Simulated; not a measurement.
Crystal: SrPb.

```
CELL_PARAMETERS angstrom
2.50900 -6.11500 0.00000
2.50900 6.11500 0.00000
0.00000 0.00000 4.64800
ATOMIC_POSITIONS crystal
Pb 0.42200 0.57800 0.25000
Pb 0.57800 0.42200 0.75000
Sr 0.13200 0.86800 0.25000
Sr 0.86800 0.13200 0.75000
```

Base run:

| Quantity | Value |
| --- | --- |
| Program | unnamed code |
| Functional | r2SCAN |
| Potentials or basis | built-in PAW |
| Cutoff | 500 eV (not typed: the program's choice for these potentials) |
| k mesh | 4 × 4 × 4 |
| Occupations | fermi-dirac, width 0.05 eV |
| Spin | no spin polarisation |

Its results: band gap on the k mesh none (metal or under the smearing width); pressure 1.6 GPa; largest force 0.526 eV/Å.

The run is repeated on the same cell with these changes: functional from r2SCAN to LDA; cutoff from 500 eV (not typed: the program's choice for these potentials) to 420 eV (not typed: the program's choice for these potentials). What comes out?

Band gap on the k mesh none (metal or under the smearing width); pressure -1.0 GPa; largest force 0.409 eV/Å.

Caveats: spin-orbit coupling is left out, which moves the levels of the heavy elements; the PAW data sets come from PBE, with cores solved anew for the run's functional, which leaves a small shift of forces and pressure.

Wall time of the runs with 4 atoms in the input: LDA band structure, 20 s; r2SCAN band structure, 22 s. They ran on 2 threads of Arm Neoverse V2. Launch command: `dft run input.yaml --threads 2 --pin off --max-ram 5632MiB --backend cpu --events-out ev --progress --plain --runs-dir out`. This isn't a like-for-like benchmark. The hosts were shared with other jobs. The program was a development build.
